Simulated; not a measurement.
Crystal: BiPd.

```
Bi Pd
1.0
     4.23000    0.00000    0.00000
    -2.11500    3.66329    0.00000
     0.00000    0.00000    5.69000
Bi Pd
2 2
Direct
  0.66667 0.33333 0.75000
  0.33333 0.66667 0.25000
  0.00000 0.00000 0.50000
  0.00000 0.00000 0.00000
```

Measurements of this composition are mostly on another form, of space group No. 4.

Base run:

```yaml
Program: an electronic-structure code
Functional: PBEsol
Potentials_or_basis: all-electron LAPW, scalar-relativistic
Cutoff: 256 eV
Density_cutoff: 1025 eV
Basis_error_allowed: 0.001 eV/atom
k_mesh: 7 × 7 × 5
Occupations: fermi-dirac, width 0.05 eV
Spin: no spin polarisation
```

Its results: pressure 0.4 GPa.

After a change of settings the same cell gave: pressure 3.0 GPa. Which change was it?
A. functional from PBEsol to LDA; basis error allowed from 0.001 eV/atom to 0.002 eV/atom
B. basis error allowed from 0.001 eV/atom to 0.002 eV/atom
C. functional from PBEsol to r2SCAN; basis error allowed from 0.001 eV/atom to 0.002 eV/atom

C.

Not every run made on this cell is shown here.

Time and hardware: 4 timed runs behind this (inputs of 4 atoms) took 26 to 72 s of wall time each, on 2 threads of Arm Neoverse V1 or Intel Xeon at 2.5 GHz (Skylake/Cascade Lake). The hosts were shared with other jobs. The program was a development build.
